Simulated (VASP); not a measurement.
# CeTe (Fm-3m) in VASP: further runs, part 2 of 2

VASP 6.6.1.

### 5 Single point, PBE, collinear spin, ferromagnetic start

The input, INCAR:

```
SYSTEM = CeTe
PREC = Accurate
ENCUT = 400
EDIFF = 1E-6
ISMEAR = 0
SIGMA = 0.05
LREAL = .FALSE.
LASPH = .TRUE.
NELM = 100
ALGO = Normal
ISIF = 2
LWAVE = .FALSE.
LCHARG = .FALSE.
ISPIN = 2
MAGMOM = 1 0
LORBIT = 11
LMAXMIX = 6
GGA = PE
NBANDS = 20
ADDGRID = .FALSE.
```

The input, KPOINTS:

```
Automatic mesh
0
G
  9 9 9
  0 0 0
```

The input, POSCAR:

```
CeTe
1.0
    0.0000000000      3.1730000000      3.1730000000
    3.1730000000      0.0000000000      3.1730000000
    3.1730000000      3.1730000000      0.0000000000
Ce Te
1 1
Direct
    0.0000000000      0.0000000000      0.0000000000
    0.5000000000      0.5000000000      0.5000000000
```

Potentials or basis: VASP PAW PBE potentials, release 64 (Ce, Te).

Launch:

```console
cat potpaw_PBE.64/Ce/POTCAR potpaw_PBE.64/Te/POTCAR > POTCAR
mpirun -np 1 vasp_std > vasp.out
```

OUTCAR:

```text
SYSTEM = CeTe
   PREC = Accurate
   ENCUT = 400
   EDIFF = 1E-6
   ISMEAR = 0
   LREAL = .FALSE.
   LASPH = .TRUE.
   NELM = 100
   ISIF = 2
   ISPIN = 2
   LORBIT = 11
   GGA = PE

 Found     35 irreducible k-points:

 Following reciprocal coordinates:
            Coordinates               Weight
  0.000000  0.000000  0.000000      1.000000
  0.111111  0.000000  0.000000      8.000000
  0.222222  0.000000  0.000000      8.000000
  0.333333  0.000000  0.000000      8.000000
  0.444444  0.000000  0.000000      8.000000
  0.111111  0.111111  0.000000      6.000000
   k-points           NKPTS =     35   k-points in BZ     NKDIM =     35   number of bands    NBANDS=     20
   number of dos      NEDOS =    301   number of ions     NIONS =      2
   total plane-waves  NPLWV =  27000
   dimension x,y,z NGX =    30 NGY =   30 NGZ =   30
   dimension x,y,z NGXF=    60 NGYF=   60 NGZF=   60
   ions per type =               1   1
   NGX,Y,Z   is equivalent  to a cutoff of  11.11, 11.11, 11.11 a.u.
   NGXF,Y,Z  is equivalent  to a cutoff of  22.23, 22.23, 22.23 a.u.
 SYSTEM =  CeTe
   PREC   = accura    normal or accurate (medium, high low for compatibility)
   ISTART =      0    job   : 0-new  1-cont  2-samecut
   ICHARG =      2    charge: 1-file 2-atom 10-const
   ISPIN  =      2    spin polarized calculation?
   LNONCOLLINEAR =      F non collinear calculations
   LSORBIT =      F    spin-orbit coupling
   LASPH  =      T    aspherical Exc in radial PAW
   ENCUT  =  400.0 eV  29.40 Ry    5.42 a.u.   7.32  7.32  7.32*2*pi/ulx,y,z
   NELM   =    100;   NELMIN=  2; NELMDL= -5     # of ELM steps
   EDIFF  = 0.1E-05   stopping-criterion for ELM
   LREAL  =      F    real-space projection
   EDIFFG = 0.1E-04   stopping-criterion for IOM
   NSW    =      0    number of steps for IOM
   IBRION =     -1    ionic relax: 0-MD 1-quasi-New 2-CG
   NFREE  =      0    steps in history (QN), initial steepest desc. (CG)
   ISIF   =      2    stress and relaxation
   ISYM   =      2    0-nonsym 1-usesym 2-fastsym
   POTIM  = 0.5000    time-step for ionic-motion
   TEBEG  =    0.0;   TEEND  =   0.0 temperature during run
   PSTRESS=    0.0 pullay stress
   NELECT =      18.0000    total number of electrons
   NUPDOWN=      -1.0000    fix difference up-down
   EMIN   =  10.00;   EMAX   =-10.00  energy-range for DOS
   EFERMI =   0.00;   METHOD = LEGACY
   ISMEAR =     0;   SIGMA  =   0.05  broadening in eV -4-tet -1-fermi 0-gaus
[... 28 lines left out ...]
  ext. energy  EPLUGINS =         0.00000000
  ---------------------------------------------------
  free energy    TOTEN  =       -11.80546702 eV

  energy without entropy =      -11.78985244  energy(sigma->0) =      -11.79765973

 E-fermi :   7.7630     XC(G=0):  -9.8212

 val. band max:        7.7628094307   @ k =  -0.4444   0.2222   0.0000
 cond. band min:       7.7639007202   @ k =   0.1111   0.0000   0.0000
 fundamental gap:      0.0010912895
 Fermi energy:         7.7630494658

 spin component 1

 k-point     1 :       0.0000    0.0000    0.0000
  band No.  band energies     occupation
      1     -27.4242      1.00000
      2     -10.2198      1.00000
      3     -10.2198      1.00000
      4     -10.2198      1.00000
      5      -4.5577      1.00000
      6       5.5146      1.00000
[... 127 lines left out ...]
     19       8.9882      0.00000
     20       9.3090      0.00000

 [... further k-points ...]

 spin component 2

 k-point     1 :       0.0000    0.0000    0.0000
  band No.  band energies     occupation
      1     -26.9455      1.00000
      2      -9.8267      1.00000
      3      -9.8267      1.00000
      4      -9.8267      1.00000
      5      -4.5392      1.00000
      6       5.5781      1.00000
[... 127 lines left out ...]
     19       9.3554      0.00000
     20       9.5627      0.00000

 [... further k-points ...]
[... 5 lines left out ...]
  --------------------------------------------------------------------------------------
  -------------------------------------------------------------------------------------
  Total        0.0818197      0.0818197      0.0818197      0.0000000      0.0000000      0.0000000
  in kB        2.0517676      2.0517676      2.0517676      0.0000000      0.0000000      0.0000000
  external PRESSURE =       2.0517676 kB  Pullay stress =       0.0000000 kB

 VOLUME and BASIS-vectors are now :
 -----------------------------------------------------------------------------
  energy-cutoff  :      400.00
  volume of cell :       63.89
      direct lattice vectors                 reciprocal lattice vectors
     0.000000000  3.173000000  3.173000000    -0.157579578  0.157579578  0.157579578
     3.173000000  0.000000000  3.173000000     0.157579578 -0.157579578  0.157579578
     3.173000000  3.173000000  0.000000000     0.157579578  0.157579578 -0.157579578

 POSITION                                       TOTAL-FORCE (eV/Angst)
 -----------------------------------------------------------------------------------
      0.00000      0.00000      0.00000         0.000000      0.000000      0.000000
      3.17300      3.17300      3.17300        -0.000000     -0.000000     -0.000000
 -----------------------------------------------------------------------------------
    total drift:                               -0.000000      0.000000      0.000000

  FREE ENERGIE OF THE ION-ELECTRON SYSTEM (eV)
  ---------------------------------------------------
  free  energy   TOTEN  =       -11.8054670199 eV

  energy  without entropy=      -11.7898524384  energy(sigma->0) =      -11.79765973

 total charge

# of ion       s       p       d       f       tot
--------------------------------------------------
    1        2.012   5.700   0.750   1.166   9.628
    2        1.341   2.121   0.041   0.000   3.503
--------------------------------------------------
tot          3.354   7.821   0.791   1.166  13.131

 magnetization (x)

# of ion       s       p       d       f       tot
--------------------------------------------------
    1       -0.003  -0.005   0.067   0.930   0.990
    2       -0.003  -0.027   0.008   0.000  -0.021
--------------------------------------------------
tot         -0.006  -0.031   0.075   0.930   0.969
```

stdout:

```text
POSCAR found type information on POSCAR CeTe
 POSCAR found :  2 types and       2 ions
 scaLAPACK will be used
 LDA part: xc-table for (Slater+PW92), standard interpolation
 POSCAR, INCAR and KPOINTS ok, starting setup
 FFT: planning ... GRIDC
 FFT: planning ... GRID_SOFT
 FFT: planning ... GRID
 WAVECAR not read
 entering main loop
```

Wall time 1.9 min (1 thread of Intel Xeon Platinum 8259CL at 2.50GHz (Skylake/Cascade Lake), shared host); peak memory 0.23 GiB.

The run converged, but some of its settings lie outside the range that counts as converged, so its numbers aren't taken as properties of the crystal.

Results:

| Item | Value |
| --- | --- |
| Free energy | -11.8055 eV |
| Pressure | 0.2 GPa |
| Band gap on the k mesh | none (metal or under the smearing width) |
| Net moment | 1.15 μB per cell |
| Site moments | Ce +0.99; Te -0.02 μB |
| Valence electrons inside the program's atomic spheres | Ce 9.63; Te 3.50 |

Caveat: the magnetic or orbital state may not be the lowest; spin-orbit coupling is left out, which moves the levels of the heavy elements; without U or exact exchange the f levels are misplaced, which can close gaps and shift moments and volumes.

### 6 Single point, PBE, collinear spin, ferromagnetic start

INCAR, as its differences from that of step 5:

```diff
@@ -2,3 +2,3 @@
 PREC = Accurate
-ENCUT = 400
+ENCUT = 450
 EDIFF = 1E-6
```

KPOINTS is that of step 5.

POSCAR is that of step 5.

Potentials or basis: VASP PAW PBE potentials, release 64 (Ce, Te).

Launch:

```console
cat potpaw_PBE.64/Ce/POTCAR potpaw_PBE.64/Te/POTCAR > POTCAR
mpirun -np 1 vasp_std > vasp.out
```

OUTCAR:

```text
SYSTEM = CeTe
   PREC = Accurate
   ENCUT = 450
   EDIFF = 1E-6
   ISMEAR = 0
   LREAL = .FALSE.
   LASPH = .TRUE.
   NELM = 100
   ISIF = 2
   ISPIN = 2
   LORBIT = 11
   GGA = PE

 Found     35 irreducible k-points:

 Following reciprocal coordinates:
            Coordinates               Weight
  0.000000  0.000000  0.000000      1.000000
  0.111111  0.000000  0.000000      8.000000
  0.222222  0.000000  0.000000      8.000000
  0.333333  0.000000  0.000000      8.000000
  0.444444  0.000000  0.000000      8.000000
  0.111111  0.111111  0.000000      6.000000
   k-points           NKPTS =     35   k-points in BZ     NKDIM =     35   number of bands    NBANDS=     20
   number of dos      NEDOS =    301   number of ions     NIONS =      2
   total plane-waves  NPLWV =  32768
   dimension x,y,z NGX =    32 NGY =   32 NGZ =   32
   dimension x,y,z NGXF=    64 NGYF=   64 NGZF=   64
   ions per type =               1   1
   NGX,Y,Z   is equivalent  to a cutoff of  11.86, 11.86, 11.86 a.u.
   NGXF,Y,Z  is equivalent  to a cutoff of  23.71, 23.71, 23.71 a.u.
 SYSTEM =  CeTe
   PREC   = accura    normal or accurate (medium, high low for compatibility)
   ISTART =      0    job   : 0-new  1-cont  2-samecut
   ICHARG =      2    charge: 1-file 2-atom 10-const
   ISPIN  =      2    spin polarized calculation?
   LNONCOLLINEAR =      F non collinear calculations
   LSORBIT =      F    spin-orbit coupling
   LASPH  =      T    aspherical Exc in radial PAW
   ENCUT  =  450.0 eV  33.07 Ry    5.75 a.u.   7.76  7.76  7.76*2*pi/ulx,y,z
   NELM   =    100;   NELMIN=  2; NELMDL= -5     # of ELM steps
   EDIFF  = 0.1E-05   stopping-criterion for ELM
   LREAL  =      F    real-space projection
   EDIFFG = 0.1E-04   stopping-criterion for IOM
   NSW    =      0    number of steps for IOM
   IBRION =     -1    ionic relax: 0-MD 1-quasi-New 2-CG
   NFREE  =      0    steps in history (QN), initial steepest desc. (CG)
   ISIF   =      2    stress and relaxation
   ISYM   =      2    0-nonsym 1-usesym 2-fastsym
   POTIM  = 0.5000    time-step for ionic-motion
   TEBEG  =    0.0;   TEEND  =   0.0 temperature during run
   PSTRESS=    0.0 pullay stress
   NELECT =      18.0000    total number of electrons
   NUPDOWN=      -1.0000    fix difference up-down
   EMIN   =  10.00;   EMAX   =-10.00  energy-range for DOS
   EFERMI =   0.00;   METHOD = LEGACY
   ISMEAR =     0;   SIGMA  =   0.05  broadening in eV -4-tet -1-fermi 0-gaus
[... 27 lines left out ...]
  ext. energy  EPLUGINS =         0.00000000
  ---------------------------------------------------
  free energy    TOTEN  =       -11.80394659 eV

  energy without entropy =      -11.78835990  energy(sigma->0) =      -11.79615325

 E-fermi :   7.7630     XC(G=0):  -9.8209

 val. band max:        7.7625332408   @ k =  -0.4444   0.2222   0.0000
 cond. band min:       7.7643708328   @ k =   0.1111   0.0000   0.0000
 fundamental gap:      0.0018375920
 Fermi energy:         7.7629813750

 spin component 1

 k-point     1 :       0.0000    0.0000    0.0000
  band No.  band energies     occupation
      1     -27.4275      1.00000
      2     -10.2177      1.00000
      3     -10.2177      1.00000
      4     -10.2177      1.00000
      5      -4.5573      1.00000
      6       5.5150      1.00000
[... 127 lines left out ...]
     19       8.9893      0.00000
     20       9.3099      0.00000

 [... further k-points ...]

 spin component 2

 k-point     1 :       0.0000    0.0000    0.0000
  band No.  band energies     occupation
      1     -26.9474      1.00000
      2      -9.8243      1.00000
      3      -9.8243      1.00000
      4      -9.8243      1.00000
      5      -4.5389      1.00000
      6       5.5785      1.00000
[... 127 lines left out ...]
     19       9.3562      0.00000
     20       9.5634      0.00000

 [... further k-points ...]
[... 5 lines left out ...]
  --------------------------------------------------------------------------------------
  -------------------------------------------------------------------------------------
  Total        0.0915256      0.0915256      0.0915256      0.0000000      0.0000000      0.0000000
  in kB        2.2951593      2.2951593      2.2951593      0.0000000      0.0000000      0.0000000
  external PRESSURE =       2.2951593 kB  Pullay stress =       0.0000000 kB

 VOLUME and BASIS-vectors are now :
 -----------------------------------------------------------------------------
  energy-cutoff  :      450.00
  volume of cell :       63.89
      direct lattice vectors                 reciprocal lattice vectors
     0.000000000  3.173000000  3.173000000    -0.157579578  0.157579578  0.157579578
     3.173000000  0.000000000  3.173000000     0.157579578 -0.157579578  0.157579578
     3.173000000  3.173000000  0.000000000     0.157579578  0.157579578 -0.157579578

 POSITION                                       TOTAL-FORCE (eV/Angst)
 -----------------------------------------------------------------------------------
      0.00000      0.00000      0.00000         0.000000      0.000000      0.000000
      3.17300      3.17300      3.17300        -0.000000     -0.000000     -0.000000
 -----------------------------------------------------------------------------------
    total drift:                                0.000000     -0.000000     -0.000000

  FREE ENERGIE OF THE ION-ELECTRON SYSTEM (eV)
  ---------------------------------------------------
  free  energy   TOTEN  =       -11.8039465932 eV

  energy  without entropy=      -11.7883598979  energy(sigma->0) =      -11.79615325

 total charge

# of ion       s       p       d       f       tot
--------------------------------------------------
    1        2.024   5.698   0.750   1.166   9.639
    2        1.341   2.120   0.041   0.000   3.503
--------------------------------------------------
tot          3.366   7.818   0.791   1.166  13.141

 magnetization (x)

# of ion       s       p       d       f       tot
--------------------------------------------------
    1       -0.003  -0.004   0.067   0.932   0.991
    2       -0.003  -0.027   0.008   0.000  -0.021
--------------------------------------------------
tot         -0.006  -0.031   0.075   0.932   0.970
```

OSZICAR:

```text
N       E                     dE             d eps       ncg     rms          rms(c)
DAV:   1     0.132554043684E+03    0.13255E+03   -0.61921E+03  2800   0.823E+02
DAV:   2     0.556048233464E+01   -0.12699E+03   -0.11202E+03  3412   0.165E+02
[... 15 lines left out ...]
DAV:  18    -0.118039369628E+02    0.95711E-05   -0.73859E-05  4616   0.476E-02    0.102E-02
DAV:  19    -0.118039451704E+02   -0.82076E-05   -0.16910E-04  3812   0.539E-02    0.671E-03
DAV:  20    -0.118039315870E+02    0.13583E-04   -0.13246E-04  3308   0.505E-02    0.937E-03
DAV:  21    -0.118039454952E+02   -0.13908E-04   -0.16226E-05  2964   0.217E-02    0.325E-03
DAV:  22    -0.118039473409E+02   -0.18457E-05   -0.96399E-06  1976   0.112E-02    0.168E-03
DAV:  23    -0.118039465932E+02    0.74765E-06   -0.32077E-07  1464   0.537E-03
   1 F= -.11803947E+02 E0= -.11796153E+02  d E =-.155867E-01  mag=     1.1527
```

It took 100 s on 1 thread of Intel Xeon Platinum 8259CL at 2.50GHz (Skylake/Cascade Lake), shared host; peak memory 0.24 GiB.

The run converged, but some of its settings lie outside the range that counts as converged, so its numbers aren't taken as properties of the crystal.

What came out:

- Free energy: -11.8039 eV
- Pressure: 0.2 GPa
- Band gap on the k mesh: none (metal or under the smearing width)
- Net moment: 1.15 μB per cell
- Site moments: Ce +0.99; Te -0.02 μB
- Valence electrons inside the program's atomic spheres: Ce 9.64; Te 3.50

Caveat: the magnetic or orbital state may not be the lowest; spin-orbit coupling is left out, which moves the levels of the heavy elements; without U or exact exchange the f levels are misplaced, which can close gaps and shift moments and volumes.
